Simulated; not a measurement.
Relaxed bulk ZnO:

```cif
data_structure
_symmetry_space_group_name_H-M 'P6_3mc'
_symmetry_Int_Tables_number 186
_cell_length_a 3.2300
_cell_length_b 3.2300
_cell_length_c 5.2143
_cell_angle_alpha 90.000
_cell_angle_beta 90.000
_cell_angle_gamma 120.000
_cell_volume 47.11
loop_
_atom_site_label
_atom_site_type_symbol
_atom_site_symmetry_multiplicity
_atom_site_Wyckoff_symbol
_atom_site_fract_x
_atom_site_fract_y
_atom_site_fract_z
_atom_site_occupancy
Zn1 Zn 2 b 0.33333 0.66667 0.00158 1
O1 O 2 b 0.33333 0.66667 0.38052 1
```

Miller indices refer to the conventional cell of P6_3mc (No. 186), a = 3.230 Å, b = 3.230 Å, c = 5.214 Å, α = 90.00°, β = 90.00°, γ = 120.00°. The bulk's gap is 0.70 eV.

The (101) slab of 20 planes, 11.2 Å thick with 15 Å of vacuum as cut; outer planes O (top) and Zn (bottom).

Level of theory: DFT PBEsol, scalar-relativistic, plane waves, PAW. Settings: cutoff 420 eV, Γ-centred mesh 9×5×1 on the computed 20-atom cell, Gaussian smearing of 0.05 eV; no spin polarisation. The cell repeats along c with a dipole correction in the vacuum.

This cut of an insulator is polar or leaves open shells, so the slab is metallic here; real surfaces compensate by reconstruction or adsorbates. The slab's middle planes relax by over 3 % too, so it holds no bulk-like region.

With the atoms at the bulk's places:

```json
{
  "Surface energy (mean of both faces)": "2.93 J/m²",
  "Gap of the slab on the mesh": "none (metal or semimetal)",
  "Work function": "8.68 eV (top), 4.15 eV (bottom)",
  "Dipole of the slab along +c, per cell": "-0.48 e·Å"
}
```

Q: What changes when all atoms relax within this surface cell and its symmetry?

A: The energy falls by 0.377 J/m² a face, and the largest move is 0.41 Å.

```json
{
 "Surface energy (mean of both faces)": "2.56 J/m²",
 "Gap of the slab on the mesh": "none (metal or semimetal)",
 "Work function": "7.51 eV (top), 4.21 eV (bottom)",
 "Dipole of the slab along +c, per cell": "-0.35 e·Å"
}
```

```tsv
plane (bottom to top)	atoms	spacing to next, bulk (Å)	relaxed (Å)	change (%)
1	Zn	0.411	0.868	+111.2
2	Zn	0.523	0.098	-81.4
3	O	0.411	0.446	+8.4
4	O	1.120	1.189	+6.1
5	Zn	0.411	0.479	+16.6
6	Zn	0.523	0.391	-25.3
7	O	0.411	0.394	-4.2
8	O	1.120	1.211	+8.1
9	Zn	0.411	0.442	+7.5
10	Zn	0.523	0.373	-28.8
11	O	0.411	0.457	+11.4
12	O	1.120	1.207	+7.8
13	Zn	0.411	0.382	-6.9
14	Zn	0.523	0.359	-31.4
15	O	0.411	0.496	+20.7
16	O	1.120	1.224	+9.3
17	Zn	0.411	0.413	+0.5
18	Zn	0.523	0.043	-91.8
19	O	0.411	0.631	+53.6
20	O
```

Spin polarisation was left out, and a magnetic state may lie lower.

Wall times, where recorded: PBEsol cell relaxation (4 atoms), 19 s; PBEsol single point (2 runs, 4 to 20 atoms), 2.5 s to 2.3 min each; PBEsol relaxation (20 atoms), 13 min. They ran on 2 threads of various AMD EPYC and Intel Xeon processors. Launch command: `dft run input.yaml --threads 2 --pin off --max-ram 5120MiB --backend cpu --events-out ev --progress --plain --runs-dir out`. This isn't a like-for-like benchmark. The hosts were shared with other jobs. The program was a development build.
